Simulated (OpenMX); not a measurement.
## NbRh: single point with PBE+D4

The system is NbRh.

```
Rh Nb
1.0
     2.84200    0.00000    0.00000
     0.00000    2.84200    0.00000
     0.00000    0.00000    3.80900
Rh Nb
1 1
Direct
  0.50000 0.50000 0.50000
  0.00000 0.00000 0.00000
```

```json
{
 "Program": "OpenMX 3.8.5",
 "Task": "single point",
 "Functional": "PBE",
 "Dispersion": "D4",
 "Potentials or basis": "OpenMX 2013 PBE set, Rh7.0-s3p2d2, Nb7.0-s3p2d2, grid cutoff 400 Ry",
 "k mesh": "7 × 7 × 5",
 "Occupations": "fermi-dirac, width 0.05 eV",
 "Spin": "no spin polarisation",
 "Mixing scheme": "rmm-diisk",
 "SCF threshold": "1e-08 Ha",
 "Solver": "band",
 "Max SCF cycles": "100"
}
```

* Pressure: 6.9 GPa
* Largest force: 0.004 eV/Å
* Band gap on the k mesh: none (metal or under the smearing width)
* Dispersion energy per atom: -0.560 eV

Forces in eV/Å, atoms in the order of the input:
```
Rh   0.000  0.000  0.002
Nb   0.000  0.000 -0.004
```

Levels at points of the mesh, in eV from the Fermi level:
| k point | band 11 | band 12 | band 13 | band 14 | band 15 | band 16 | band 17 | band 18 |
| --- | --- | --- | --- | --- | --- | --- | --- | --- |
| (0.00, 0.00, 0.00) | -2.36 | -2.36 | -1.03 | -0.75 | 1.10 | 4.01 | 4.01 | 4.24 |

Wall time 84 s on 1 thread of Arm Neoverse V2, with other jobs on the host, peak memory 0.71 GiB.

Caveat: the basis of atomic orbitals isn't converged, which shifts pressures, moduli and gaps; pairwise dispersion overbinds metals, which lowers pressure and volume.
